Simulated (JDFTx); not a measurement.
# NbRu (Pm-3m) in JDFTx: equation of state

How stiff is NbRu in PBE, and what volume does it want? The cell is scaled to several volumes.

Program: JDFTx 1.7.0 (patched build). These are calculated values, not measurements. Logs are shortened: lines on timing, memory, paths and dates and some standing lists are left out, and cuts for length are marked. The log counts tension as positive stress, the text compression.

## Step 1: Starting point

Symmetry: Pm-3m, No. 221, cubic system. Conventional cell: a = 3.184 Å, b = 3.184 Å, c = 3.184 Å, α = 90.00°, β = 90.00°, γ = 90.00°. Ru (site symmetry m-3m) is surrounded by 8 Nb at 2.76 Å. Around Nb (site symmetry m-3m) lie 8 Ru at 2.76 Å.

## Step 2: Equation of state, PBE, 15.17 Å³/atom (volume scaled by 0.94)

NbRu.in

```
lattice \
    5.8940598838     0.0000000000     0.0000000000 \
    0.0000000000     5.8940598838     0.0000000000 \
    0.0000000000     0.0000000000     5.8940598838
coords-type Lattice
ion Ru     0.5000000000     0.5000000000     0.5000000000 1
ion Nb     0.0000000000     0.0000000000     0.0000000000 1

ion-species pseudo/Ru.upf
ion-species pseudo/Nb.upf
elec-cutoff 42 336
elec-ex-corr gga-PBE
kpoint-folding 8 8 8
elec-smearing Fermi 0.0018374661
elec-n-bands 21
electronic-SCF nIterations 100 energyDiffThreshold 1e-09
electronic-minimize nIterations 30 energyDiffThreshold 1e-7
forces-output-coords Cartesian

dump-name run.$VAR
dump End Ecomponents EigStats BandEigs Kpoints Forces Stress
```

Potentials or basis: PseudoDojo-SR-PBE-0.5-standard with smoothed tails.

Started as:

```console
jdftx -c 1 -i NbRu.in -o NbRu.out
```

What it wrote:

```text
*************** JDFTx 1.7.0 (patched build) ***************

Input parsed successfully to the following command list (including defaults):
[... the input with its defaults ...]

---------- Setting up symmetries ----------

Found 48 point-group symmetries of the bravais lattice
Found 48 space-group symmetries with basis
Applied RMS atom displacement 0 bohrs to make symmetries exact.

---------- Initializing the Grid ----------
R =
[      5.89406            0            0  ]
[            0      5.89406            0  ]
[            0            0      5.89406  ]
unit cell volume = 204.759
G =
[    1.06602          0          0  ]
[          0    1.06602          0  ]
[          0          0    1.06602  ]
Minimum fftbox size, Smin = [  52  52  52  ]
Chosen fftbox size, S = [  54  54  54  ]

---------- Initializing tighter grid for wavefunction operations ----------
R =
[      5.89406            0            0  ]
[            0      5.89406            0  ]
[            0            0      5.89406  ]
unit cell volume = 204.759
G =
[    1.06602          0          0  ]
[          0    1.06602          0  ]
[          0          0    1.06602  ]
Minimum fftbox size, Smin = [  36  36  36  ]
Chosen fftbox size, S = [  36  36  36  ]

---------- Exchange Correlation functional ----------
Initalized PBE GGA exchange.
Initalized PBE GGA correlation.

---------- Setting up pseudopotentials ----------
Width of ionic core gaussian charges (only for fluid interactions / plotting) set to 0

Reading pseudopotential file 'pseudo/Ru.upf':
  'Ru' pseudopotential, 'PBE' functional
  Generated using ONCVPSP code by D. R. Hamann
  16 valence electrons, 4 orbitals, 6 projectors, 1001 radial grid points, with lMax = 2
    4S    l: 0   occupation:  2.0   eigenvalue: -2.806593
    4P    l: 1   occupation:  6.0   eigenvalue: -1.705763
    4D    l: 2   occupation:  7.0   eigenvalue: -0.191184
    5S    l: 0   occupation:  1.0   eigenvalue: -0.155807
  Core radius for overlap checks: 1.34 bohrs.

Reading pseudopotential file 'pseudo/Nb.upf':
  'Nb' pseudopotential, 'PBE' functional
  Generated using ONCVPSP code by D. R. Hamann
  13 valence electrons, 4 orbitals, 6 projectors, 1001 radial grid points, with lMax = 2
    4S    l: 0   occupation:  2.0   eigenvalue: -2.145937
    4P    l: 1   occupation:  6.0   eigenvalue: -1.268628
    4D    l: 2   occupation:  4.0   eigenvalue: -0.111731
    5S    l: 0   occupation:  1.0   eigenvalue: -0.146340
  Core radius for overlap checks: 1.37 bohrs.

Initialized 2 species with 2 total atoms.

Folded 1 k-points by 8x8x8 to 512 k-points.

---------- Setting up k-points, bands, fillings ----------
Reduced to 35 k-points under symmetry.
Computing the number of bands and number of electrons
Calculating initial fillings.
nElectrons:  29.000000   nBands: 21   nStates: 35

----- Setting up reduced wavefunction bases (one per k-point) -----
average nbasis = 2662.736 , ideal nbasis = 2662.022

---------- Setting up ewald sum ----------
Optimum gaussian width for ewald sums = 2.094850 bohr.
Real space sum over 1331 unit cells with max indices [  5  5  5  ]
Reciprocal space sum over 2197 terms with max indices [  6  6  6  ]

---------- Allocating electronic variables ----------
Initializing wave functions:  linear combination of atomic orbitals
Note: number of bands (21) exceeds available atomic orbitals (20)
Ru pseudo-atom occupations:   s ( 2 0 )  p ( 6 )  d ( 8 )
Nb pseudo-atom occupations:   s ( 2 2 )  p ( 6 )  d ( 3 )
	FillingsUpdate:  mu: +1.092575063  nElectrons: 29.000000
LCAOMinimize: Iter:   0  F: -147.8642418352867196  |grad|_K:  4.775e-02  alpha:  1.000e+00
	FillingsUpdate:  mu: +1.097754977  nElectrons: 29.000000
LCAOMinimize: Iter:   1  F: -149.9102782858878413  |grad|_K:  1.520e-02  alpha:  5.066e-01  linmin:  1.256e-01  cgtest: -3.085e+00
LCAOMinimize: 	Bad step direction: g.d > 0.
[... 34 lines of inner loops ...]
LCAOMinimize: Iter:  12  F: -152.6343933127063792  |grad|_K:  1.139e-05  alpha:  6.328e-01  linmin: -2.384e-05  cgtest:  2.651e-04
	FillingsUpdate:  mu: +0.845434803  nElectrons: 29.000000
LCAOMinimize: Iter:  13  F: -152.6343934661011019  |grad|_K:  4.188e-07  alpha:  1.533e-01  linmin:  2.086e-03  cgtest: -4.259e-02
LCAOMinimize: Converged (|Delta F|<1.000000e-06 for 2 iters).

-------- Electronic minimization -----------
Will mix electronic density at each iteration.
	FillingsUpdate:  mu: +0.845434803  nElectrons: 29.000000
	FillingsUpdate:  mu: +0.838014410  nElectrons: 29.000000
SCF: Cycle:  0   F: -152.686360710586939   dF: -5.197e-02   |Residual|: 1.446e-01   |deigs|: 9.390e-02
	FillingsUpdate:  mu: +0.816164610  nElectrons: 29.000000
SCF: Cycle:  1   F: -152.621526749921941   dF: +6.483e-02   |Residual|: 1.628e-01   |deigs|: 2.996e-02
	FillingsUpdate:  mu: +0.824324500  nElectrons: 29.000000
SCF: Cycle:  2   F: -152.709091720995730   dF: -8.756e-02   |Residual|: 6.103e-02   |deigs|: 1.980e-02
	FillingsUpdate:  mu: +0.818491546  nElectrons: 29.000000
SCF: Cycle:  3   F: -152.716993162605121   dF: -7.901e-03   |Residual|: 9.532e-03   |deigs|: 7.694e-03
	FillingsUpdate:  mu: +0.819284299  nElectrons: 29.000000
SCF: Cycle:  4   F: -152.717010797246900   dF: -1.763e-05   |Residual|: 4.939e-03   |deigs|: 1.199e-03
	FillingsUpdate:  mu: +0.818950907  nElectrons: 29.000000
SCF: Cycle:  5   F: -152.717076308788194   dF: -6.551e-05   |Residual|: 6.506e-04   |deigs|: 4.643e-04
	FillingsUpdate:  mu: +0.818772034  nElectrons: 29.000000
SCF: Cycle:  6   F: -152.717074814974950   dF: +1.494e-06   |Residual|: 1.077e-03   |deigs|: 2.446e-04
	FillingsUpdate:  mu: +0.818893259  nElectrons: 29.000000
SCF: Cycle:  7   F: -152.717077117622580   dF: -2.303e-06   |Residual|: 9.238e-05   |deigs|: 1.613e-04
	FillingsUpdate:  mu: +0.818893473  nElectrons: 29.000000
SCF: Cycle:  8   F: -152.717077129734008   dF: -1.211e-08   |Residual|: 7.533e-05   |deigs|: 1.410e-06
	FillingsUpdate:  mu: +0.818889795  nElectrons: 29.000000
SCF: Cycle:  9   F: -152.717077143831091   dF: -1.410e-08   |Residual|: 3.067e-05   |deigs|: 6.731e-06
	FillingsUpdate:  mu: +0.818890050  nElectrons: 29.000000
SCF: Cycle: 10   F: -152.717077145992675   dF: -2.162e-09   |Residual|: 1.652e-05   |deigs|: 2.244e-06
	FillingsUpdate:  mu: +0.818889856  nElectrons: 29.000000
SCF: Cycle: 11   F: -152.717077146179577   dF: -1.869e-10   |Residual|: 1.365e-05   |deigs|: 1.066e-06
	FillingsUpdate:  mu: +0.818889950  nElectrons: 29.000000
SCF: Cycle: 12   F: -152.717077146334049   dF: -1.545e-10   |Residual|: 1.131e-05   |deigs|: 8.522e-07
SCF: Converged (|Delta E|<1.000000e-09 for 2 iters).

Setting wave functions to eigenvectors of Hamiltonian

# Stress tensor in Cartesian coordinates [Eh/a0^3]:
[  -0.00047324            0            0  ]
[            0  -0.00047324            0  ]
[            0            0  -0.00047324  ]

# Ionic positions in lattice coordinates:
ion Ru   0.500000000000000   0.500000000000000   0.500000000000000 1
ion Nb   0.000000000000000   0.000000000000000   0.000000000000000 1

# Forces in Cartesian coordinates:
force Ru   0.000000000000000   0.000000000000000   0.000000000000000 1
force Nb   0.000000000000000   0.000000000000000   0.000000000000000 1

# Energy components:
   Eewald =     -130.5939219028092566
       EH =       22.6890034159623859
     Eloc =      -91.7583062211851086
      Enl =       15.5728316187017697
      Exc =      -30.1907339742358580
 Exc_core =       10.6601207791980155
       KE =       50.9050188900366649
-------------------------------------
     Etot =     -152.7159873943313642
       TS =        0.0010897520026922
-------------------------------------
        F =     -152.7170771463340486

IonicMinimize: Iter:   0  F: -152.717077146334049  |grad|_K:        nan
IonicMinimize: None of the convergence criteria satisfied after 0 iterations.

#--- Lowdin population analysis ---
# oxidation-state Ru +0.037
# oxidation-state Nb +0.111

Dumping 'run.eigStats' ...
	eMin: -1.871852 at state 0 ( [ +0.000000 +0.000000 +0.000000 ] spin 0 )
	HOMO: +0.818344 at state 13 ( [ +0.000000 +0.375000 +0.500000 ] spin 0 )
	mu  : +0.818890
	LUMO: +0.819279 at state 21 ( [ +0.125000 +0.250000 +0.500000 ] spin 0 )
	eMax: +1.389597 at state 3 ( [ +0.000000 +0.000000 +0.375000 ] spin 0 )
	HOMO-LUMO gap: +0.000935
	Optical gap  : +0.002474 at state 13 ( [ +0.000000 +0.375000 +0.500000 ] spin 0 )
Done!
```

Wall time 94 s (1 thread of Arm Neoverse V1, shared host); peak memory 0.13 GiB.

What came out:

* Free energy: -4155.6434 eV
* Pressure: 13.9 GPa
* Band gap on the k mesh: none (metal or under the smearing width)

## Step 3: Equation of state, PBE, 15.49 Å³/atom (volume scaled by 0.96)

Edit NbRu.in of step 2 so:

```diff
@@ -1,5 +1,5 @@
 lattice \
-    5.8940598838     0.0000000000     0.0000000000 \
-    0.0000000000     5.8940598838     0.0000000000 \
-    0.0000000000     0.0000000000     5.8940598838
+    5.9355687153     0.0000000000     0.0000000000 \
+    0.0000000000     5.9355687153     0.0000000000 \
+    0.0000000000     0.0000000000     5.9355687153
 coords-type Lattice
```

Potentials or basis: PseudoDojo-SR-PBE-0.5-standard with smoothed tails.

Started as:

```console
jdftx -c 1 -i NbRu.in -o NbRu.out
```

Wall time 91 s (1 thread of Arm Neoverse V1, shared host); peak memory 0.13 GiB.

It converged, with:

* Free energy: -4155.6877 eV
* Pressure: 8.1 GPa
* Band gap on the k mesh: none (metal or under the smearing width)

## Step 4: Equation of state, PBE, 15.82 Å³/atom (volume scaled by 0.98)

Edit NbRu.in of step 3 so:

```diff
@@ -1,5 +1,5 @@
 lattice \
-    5.9355687153     0.0000000000     0.0000000000 \
-    0.0000000000     5.9355687153     0.0000000000 \
-    0.0000000000     0.0000000000     5.9355687153
+    5.9765049655     0.0000000000     0.0000000000 \
+    0.0000000000     5.9765049655     0.0000000000 \
+    0.0000000000     0.0000000000     5.9765049655
 coords-type Lattice
```

Started as:

```console
jdftx -c 1 -i NbRu.in -o NbRu.out
```

It took 100 s on 1 thread of Arm Neoverse V1, shared host; peak memory 0.13 GiB.

Results (log left out):

```
Free energy            : -4155.7097 eV
Pressure               : 2.9 GPa
Band gap on the k mesh : none (metal or under the smearing width)
```

## Step 5: Equation of state, PBE, 16.14 Å³/atom

Edit NbRu.in of step 4 so:

```diff
@@ -1,5 +1,5 @@
 lattice \
-    5.9765049655     0.0000000000     0.0000000000 \
-    0.0000000000     5.9765049655     0.0000000000 \
-    0.0000000000     0.0000000000     5.9765049655
+    6.0168879808     0.0000000000     0.0000000000 \
+    0.0000000000     6.0168879808     0.0000000000 \
+    0.0000000000     0.0000000000     6.0168879808
 coords-type Lattice
```

Started as:

```console
jdftx -c 1 -i NbRu.in -o NbRu.out
```

It took 1.8 min on 1 thread of Arm Neoverse V1, shared host; peak memory 0.13 GiB.

The run converged. Its results:

```
Free energy            : -4155.7117 eV
Pressure               : -1.9 GPa
Band gap on the k mesh : none (metal or under the smearing width)
```

## Step 6: Equation of state, PBE, 16.46 Å³/atom (volume scaled by 1.02)

Edit NbRu.in of step 5 so:

```diff
@@ -1,5 +1,5 @@
 lattice \
-    6.0168879808     0.0000000000     0.0000000000 \
-    0.0000000000     6.0168879808     0.0000000000 \
-    0.0000000000     0.0000000000     6.0168879808
+    6.0567360823     0.0000000000     0.0000000000 \
+    0.0000000000     6.0567360823     0.0000000000 \
+    0.0000000000     0.0000000000     6.0567360823
 coords-type Lattice
```

Potentials or basis: PseudoDojo-SR-PBE-0.5-standard with smoothed tails.

Started as:

```console
jdftx -c 1 -i NbRu.in -o NbRu.out
```

Run time: 98 s. Hardware: 1 thread of Arm Neoverse V1, shared host; peak memory 0.14 GiB.

Results (log left out):

* Free energy: -4155.6956 eV
* Pressure: -6.1 GPa
* Band gap on the k mesh: none (metal or under the smearing width)

## Step 7: Equation of state, PBE, 16.79 Å³/atom (volume scaled by 1.04)

Edit NbRu.in of step 6 so:

```diff
@@ -1,5 +1,5 @@
 lattice \
-    6.0567360823     0.0000000000     0.0000000000 \
-    0.0000000000     6.0567360823     0.0000000000 \
-    0.0000000000     0.0000000000     6.0567360823
+    6.0960666396     0.0000000000     0.0000000000 \
+    0.0000000000     6.0960666396     0.0000000000 \
+    0.0000000000     0.0000000000     6.0960666396
 coords-type Lattice
```

Started as:

```console
jdftx -c 1 -i NbRu.in -o NbRu.out
```

It took 99 s on 1 thread of Arm Neoverse V1, shared host; peak memory 0.14 GiB.

The run converged. Its results:

| Property | Result |
| --- | --- |
| Free energy | -4155.6633 eV |
| Pressure | -9.9 GPa |
| Band gap on the k mesh | none (metal or under the smearing width) |

## Step 8: Equation of state, PBE, 17.11 Å³/atom (volume scaled by 1.06)

Edit NbRu.in of step 7 so:

```diff
@@ -1,5 +1,5 @@
 lattice \
-    6.0960666396     0.0000000000     0.0000000000 \
-    0.0000000000     6.0960666396     0.0000000000 \
-    0.0000000000     0.0000000000     6.0960666396
+    6.1348961363     0.0000000000     0.0000000000 \
+    0.0000000000     6.1348961363     0.0000000000 \
+    0.0000000000     0.0000000000     6.1348961363
 coords-type Lattice
```

Started as:

```console
jdftx -c 1 -i NbRu.in -o NbRu.out
```

Run time: 1.7 min. Hardware: 1 thread of Arm Neoverse V1, shared host; peak memory 0.14 GiB.

Results (log left out):

* Free energy: -4155.6165 eV
* Pressure: -13.3 GPa
* Band gap on the k mesh: none (metal or under the smearing width)

## Step 9: Equation of state, PBE

Potentials or basis: PseudoDojo-SR-PBE-0.5-standard with smoothed tails.

This step only gathers the single runs of the series.

Results:

```
Equilibrium volume                      : 16.01 Å³/atom
Bulk modulus                            : 231 GPa
Pressure derivative of the bulk modulus : 4.3
```

Energy against volume, from the lowest point:
```csv
volume (Å³/atom),energy (meV/atom)
15.171,34.15
15.494,11.99
15.817,0.98
16.139,0.00
16.462,8.04
16.785,24.18
17.108,47.59
```
